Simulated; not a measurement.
Crystal: HfPd.

```
Hf Pd
1.0
     3.30558    0.00000    0.00000
     0.00000    3.30558    0.00000
     0.00000    0.00000    3.30558
Hf Pd
1 1
Direct
  0.00000 0.00000 0.00000
  0.50000 0.50000 0.50000
```

The cell comes from a database or a generator and needn't be the stable form of this composition.

Base run:

| Item | Value |
| --- | --- |
| Program | unnamed code |
| Functional | r2SCAN |
| Potentials or basis | built-in PAW |
| Cutoff | 500 eV (not typed: the program's choice for these potentials) |
| k mesh | 8 × 8 × 8 |
| Occupations | fermi-dirac, width 0.05 eV |
| Spin | no spin polarisation |

Its results: band gap on the k mesh none (metal or under the smearing width); pressure 0.9 GPa.

The run is repeated on the same cell with these changes: functional from r2SCAN to revPBE; cutoff from 500 eV (not typed: the program's choice for these potentials) to 420 eV (not typed: the program's choice for these potentials). What comes out?

Band gap on the k mesh none (metal or under the smearing width); pressure 6.4 GPa.

Caveats: spin-orbit coupling is left out, which moves the levels of the heavy elements; the PAW data sets come from PBE, with cores solved anew for the run's functional, which leaves a small shift of forces and pressure.

Wall time of the runs with 2 atoms in the input: revPBE band structure, 0.92 s; r2SCAN band structure, 2.2 s. They ran on 2 threads of AMD EPYC 9R45 (Zen 5). The times give a sense of scale, and aren't a controlled comparison. The hosts were shared with other jobs. The program was a development build.
